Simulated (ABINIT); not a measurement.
Wanted: the native input for an ABINIT 10.8.3 (patched build) run.

| Property | Result |
| --- | --- |
| Task | single point |
| Functional | PBE |
| Potentials or basis | JTH PAW PBE v2.0 |
| Cutoff | 463 eV |
| k mesh | 8 × 8 × 8 |
| Occupations | fermi-dirac, width 0.05 eV |
| Spin | no spin polarisation |
| Fine-grid cutoff | 925.187 eV |
| Exchange and correlation inside the PAW spheres | full angular mesh (pawxcdev 0, this build's default; the released program takes 1) |

ZrRh:

```
Rh Zr
1.0
     3.28272    0.00000    0.00000
     0.00000    3.28272    0.00000
     0.00000    0.00000    3.28272
Rh Zr
1 1
Direct
  0.01219 0.00439 0.99879
  0.50587 0.49576 0.50061
```

The cell comes from a database or a generator and needn't be the stable form of this composition.

The cell isn't the ideal one: atoms moved at random, drawn with an rms of 0.05 Å.

These files were run (other wordings do the same):

run.abi

```
# Pseudopotentials
pp_dirpath "./"
pseudos "Rh.GGA_PBE-JTH.xml, Zr.GGA_PBE-JTH.xml"

# Structure
acell 3*1.0 Angstrom
rprim
     3.2827227300     0.0000000000     0.0000000000
     0.0000000000     3.2827227300     0.0000000000
     0.0000000000     0.0000000000     3.2827227300
ntypat 2
znucl 45 40
natom 2
typat 1 2
xred
     0.0121890000     0.0043880000    -0.0012100000
     0.5058730000     0.4957620000     0.5006060000
chkprim 0
chksymtnons 0
tolsym 1.0e-6

# Plane-wave basis
ecut 17.0
pawecutdg 34.0

# k points
kptopt 1
ngkpt 8 8 8
nshiftk 1
shiftk 0.0 0.0 0.0

# Exchange and correlation
ixc 11

# Bands and occupations
nband 19
occopt 3
tsmear 0.05 eV

# SCF cycle
nstep 100
tolvrs 1.0e-9

# Output
iomode 3
prtwf 0
prteig 0
prtebands 0
prtden 1
prtvha 1
prtvclmb 1
prtpot 1
```

Potentials or basis: JTH PAW PBE v2.0.

Run with:

```console
$ abinit run.abi > log 2>&1
```

Results of the run:

The pressure is 1.6 GPa and the largest force is 0.167 eV/Å. The band gap on the k mesh is none (metal or under the smearing width) and the valence electrons inside the program's atomic spheres are Rh 14.94; Zr 8.99.

It took 110 s on 1 thread of Arm Neoverse V2, on a shared host, peak memory 0.22 GiB.
